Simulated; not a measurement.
**Structures of ZnCdSe2: which is lowest?**

Plane-wave DFT with scalar-relativistic PAW potentials, cutoff 420 eV, Γ-centred meshes chosen by cell and gap, Gaussian smearing with energies taken to zero width. Every cell was relaxed (cell and atoms) in a run of its own, within the symmetry of its start. Functional: PBEsol.

Relaxed structures (starts from databases or built by putting these elements on another compound's sites):
A. P-4m2, 4 atoms in the computed cell, a = 4.121 Å, c = 5.912 Å; sites (symmetry × multiplicity) Zn -4m2 × 1, Cd -4m2 × 1, Se 2mm. × 2; start: database
B. P3m1, 4 atoms in the computed cell, a = 4.125 Å, c = 6.830 Å; sites (symmetry × multiplicity) Zn 3m. × 1, Cd 3m. × 1, Se 3m. × 1 + 3m. × 1; start: database

Rank them by energy. Could pressure change the order?

```csv
structure,group,E − E(lowest) (meV/atom),V (Å³/atom),gap on mesh (eV)
A,P-4m2,0.0,25.10,0.73
B,P3m1,14.3,25.16,0.66
```

A is lowest, 14 meV/atom under B. The two lowest differ in volume by under 3 %, too little for a first-order estimate of what pressure does to that pair (other pairs aren't weighed here); with rigid cells even 3 % in favour of the higher one would need about 3 GPa. Other structures may lie lower than all of these, and vibrations aren't counted.

Timing: of two timed runs behind this (PBEsol cell relaxation; inputs of 4 atoms), the shorter took 39 s of wall time and the longer 6.8 min, on 1 to 4 threads of AMD EPYC 7R43 (Zen 3) or Arm Neoverse N1. The hosts were shared, so the times are rough. The program was a development build.
